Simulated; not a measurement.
RbAu: the effect of functional

The system is RbAu.

```xyz
2
Lattice="4.0143 0.0000 0.0000 0.0000 4.0143 0.0000 0.0000 0.0000 4.0143" Properties=species:S:1:pos:R:3 pbc="T T T"
Au    0.0000    0.0000    0.0000
Rb    2.0072    2.0072    2.0072
```

The cell isn't the ideal one: volume scaled by 0.94.

Alike in all runs:

- Program: an electronic-structure code
- Task: single point
- Potentials or basis: built-in PAW
- k mesh: 7 × 7 × 7
- Occupations: fermi-dirac, width 0.05 eV
- Spin: no spin polarisation

```csv
functional,cutoff,gap on the mesh (eV),pressure (GPa)
LDA,420 eV (not typed: the program's choice for these potentials),?,?
PBE,420 eV (not typed: the program's choice for these potentials),1.06,2.2
PBEsol,420 eV (not typed: the program's choice for these potentials),1.01,0.1
r2SCAN,500 eV (not typed: the program's choice for these potentials),1.32,1.1
```

Problem. What does the run with functional LDA give?

Solution. gap on the mesh 1.00 eV; pressure -1.6 GPa.

Caveats: odd divisions of the mesh miss points on the zone boundary, where band edges often lie, so the gap on the mesh can be too wide; spin-orbit coupling is left out, which moves the levels of the heavy elements; the PAW data sets come from PBE, with cores solved anew for the run's functional, which leaves a small shift of forces and pressure (some runs).

A k mesh can miss the band edges.

Wall-clock times with 2 atoms in the input: PBE single point, 0.87 s; PBEsol single point, 1.2 s; r2SCAN single point, 2.1 s; LDA single point, 2.2 s. They ran on 2 threads of Intel Xeon Platinum 8259CL (Skylake/Cascade Lake). Each time covers all that its run computed. The hosts were shared with other jobs. The program was a development build.
